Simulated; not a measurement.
ReB2: strain energy, fitted

ReB2, P6_3/mmc, a = 2.902 Å, c = 7.464 Å. The structure is a COD entry; whether it is the stable form wasn't checked. The program: r2SCAN, PAW, 500 eV, Γ-centred 12×12×6 mesh on 6 atoms, Gaussian smearing 0.10 eV; no spin polarisation. Series: strain along c alone, the other axes held, atoms relaxed; x is the strain in per cent. y is the free energy over the unstrained cell, V0 = 9.072 Å³/atom.

```tsv
x (%)	y (meV/atom)
-3.0	29.20
-2.0	12.69
-1.0	3.09
0.0	0.00
1.0	2.99
2.0	?
3.0	25.57
```

Question: Fit y = c2 x² + c3 x³ to the other rows, turn c2 into a modulus, and predict the missing energy.

Answer: Least squares on the rows shown. y = 3.0423 x² − 0.067110 x³. In eV per unit strain² c2 is 30.42; this is C33 with relaxed ions (E = ½ C33 V0 ε²): 2 × 30.42 × 160.2 / (9.072) = 1074 GPa. At x = 2.0 the fit asked for gives 11.63 meV/atom. The run gave 11.65 meV/atom, so the fit is 0.02 meV/atom too low, within twice the rms miss on the fitted rows (0.01 meV/atom).

Spin–orbit coupling is left out, which can shift energies with elements as heavy as these.

Wall time of the runs with 6 atoms in the input, where recorded: r2SCAN single point, 11 s on one thread of Intel Xeon Platinum 8259CL (Skylake/Cascade Lake); r2SCAN relaxation (6 runs), 67 to 74 s each on one thread of Arm Neoverse N1. This isn't a like-for-like benchmark. The hosts were shared, and the program was a development build.
